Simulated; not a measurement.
## HfIr₃: elastic constants from stress and strain

```xyz
4
Lattice="3.9260 0.0000 0.0000 0.0000 3.9260 0.0000 0.0000 0.0000 3.9260" Properties=species:S:1:pos:R:3 pbc="T T T"
Hf    0.0000    0.0000    0.0000
Ir    0.0000    1.9630    1.9630
Ir    1.9630    0.0000    1.9630
Ir    1.9630    1.9630    0.0000
```

Atom numbers follow the list: Hf1, Ir2, Ir3, Ir4.

The cell comes from COD entry 1522740, which wasn't checked; take it as a given geometry.

Spin polarisation is left out, and whether a magnetic state lies lower isn't shown here.

No spin–orbit coupling, which matters for the heavy atoms here.

Level of theory: DFT, LDA, all-electron LAPW, scalar-relativistic.

Sampling and basis: a Γ-centred 11×11×11 k mesh, Fermi–Dirac smearing of 0.05 eV, basis error target 1 meV/atom, no spin polarisation.

The unstrained cell is at -6.26 GPa. Large strains and very small stresses are left out. Each strain is applied once, with fractional coordinates held (clamped ions), and σ below is the change of stress, positive in tension. One finite strain gives stress–strain coefficients at this pressure with an error of the order of the strain times third-order constants, a few per cent for each per cent of strain. In a metal the k mesh adds noise of tens of per cent to soft shears.

Estimate the stiffness probed by this change, and the stress that it gives: equal xy, yz and zx engineering shear strains of -1 %.

σxy = -2.20 GPa and γxy = 2εxy = -0.0100, so C44 (clamped ions) = σxy/γxy = 220 GPa.

With equal xy, yz and zx engineering shear strains of +1 %, the run gives σxy = 2.21 GPa and γxy = 2εxy = 0.0100. Which stiffness follows?

C44 (clamped ions) = σxy/γxy = 221 GPa.

Time and hardware: 3 timed runs behind this (inputs of 4 atoms) took 2 to 8.7 min of wall time each, on one thread of Arm Neoverse V1 or Intel Xeon 6975P-C (Granite Rapids). Launch command: `dft run input.yaml --threads 1 --pin off --max-ram 4096MiB --backend cpu --events-out ev --progress --plain --runs-dir out`. The hosts were shared, so the times are rough. The program was a development build.
